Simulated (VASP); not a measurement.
Write the native input for VASP 6.6.1 that does the following.

```
Task                   : single point
Functional             : PBE
Dispersion             : D3(BJ)
Potentials or basis    : VASP PAW PBE potentials, release 64 (Zr_sv, O)
Cutoff                 : 520 eV
k mesh                 : 6 × 4 × 4
Occupations            : gaussian, width 0.02 eV
Spin                   : no spin polarisation
Dipole correction      : no
Further INCAR settings : ALGO = Fast; EDIFF = 1e-07; NBANDS = 60
```

The structure of ZrO2 lies in POSCAR:

```
ZrO2
1.0
    5.1473263970      0.0000000000     -0.0000057390
    0.0000000000      5.2338105058      0.0000000000
   -0.8727446144      0.0000000000      5.2484455589
Zr O
4 8
Direct
    0.7233006274      0.9571744105      0.7902927302
    0.7233006274      0.5428255895      0.2902927302
    0.2766993726      0.4571744105      0.7097072698
    0.2766993726      0.0428255895      0.2097072698
    0.0703191967      0.1633074456      0.8407138303
    0.0703191967      0.3366925544      0.3407138303
    0.5518042427      0.2578558213      0.0210677010
    0.4481957573      0.7578558213      0.4789322990
    0.5518042427      0.2421441787      0.5210677010
    0.4481957573      0.7421441787      0.9789322990
    0.9296808033      0.6633074456      0.6592861697
    0.9296808033      0.8366925544      0.1592861697
```

The cell is a database's computed one.

One way to write it, as run:

INCAR

```
SYSTEM = ZrO2
ALGO = Fast
EDIFF = 1E-7
ENCUT = 520
GGA = PE
ISIF = 2
ISMEAR = 0
IVDW = 12
LASPH = .True.
LCHARG = .False.
LREAL = .False.
LWAVE = .False.
NBANDS = 60
NELM = 100
PREC = Accurate
SIGMA = 0.02
```

KPOINTS

```
k-points
0
Gamma
  6 4 4
  0 0 0
```

Potentials or basis: VASP PAW PBE potentials, release 64 (Zr_sv, O).

Launch:

```console
$ cat potpaw_PBE.64/Zr_sv/POTCAR potpaw_PBE.64/O/POTCAR > POTCAR
$ mpirun -np 1 vasp_std > vasp.out
```

Results of the run:

```
Pressure                   : 0.3 GPa
Largest force              : 0.021 eV/Å
Band gap on the k mesh     : 3.63 eV, indirect (least direct gap 3.71 eV)
Dispersion energy per atom : -0.249 eV
```

It took 6.9 min on 1 thread of Intel(R) Xeon(R) Platinum 8559C (Emerald Rapids), with other jobs on the host, peak memory 0.41 GiB.
